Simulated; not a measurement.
**Could HfS exist in this structure?**

Plane-wave DFT with scalar-relativistic PAW potentials. The crystal relaxes under PBE to P-6m2 with a = 3.398 Å, c = 3.452 Å, 17.26 Å³/atom. No spin polarisation. Whether it is the stable form of this composition wasn't checked.

```
Hf S
1.0
     3.39806    0.00000    0.00000
    -1.69903    2.94281    0.00000
     0.00000    0.00000    3.45186
Hf S
1 1
Direct
  0.00000 0.00000 0.00000
  0.66667 0.33333 0.50000
```

Task: Test it against the elements, against displacements at the zone centre and against strain.

Result:
- Energy over the elements: -1.496 eV/atom (PBE, standard states in the same functional, gases uncorrected)
- Optical modes at Γ: all 3 real, 320 to 329 cm⁻¹ (LDA, no gap at this level, so no LO-TO term)
- Least eigenvalue of the elastic tensor: 80 GPa (LDA, smearing 0.15 eV on a cell relaxed with it; where the run has no gap this value hangs on mesh and smearing)

It passes all three tests. So it is a local minimum against everything tried and bound against the elements. Modes at other wave vectors, other structures and decomposition into other compounds weren't tested here. The modes and the tensor belong to cells relaxed at their own level (16.27 Å³/atom for the tensor), not to the cell shown; modes and shear constants soften as a cell grows, so the larger cell shown may fail a test that the smaller one passes.

Spin-orbit coupling is left out, which matters for the bands of heavy elements.

Cost: 7 timed runs behind this needed 5.4 s to 3 min of wall time each (median 25 s), on 1 to 10 threads of various AMD EPYC and Intel Xeon processors (where recorded). Among them: LDA phonon run, 28 s on one thread; PBE cell relaxation (2 atoms), 92 s on one thread; LDA elastic-constant run (2 atoms), 3 min on one thread. The times give a sense of scale, and aren't a controlled comparison. Some hosts were shared, so the times are rough. The program was a development build.
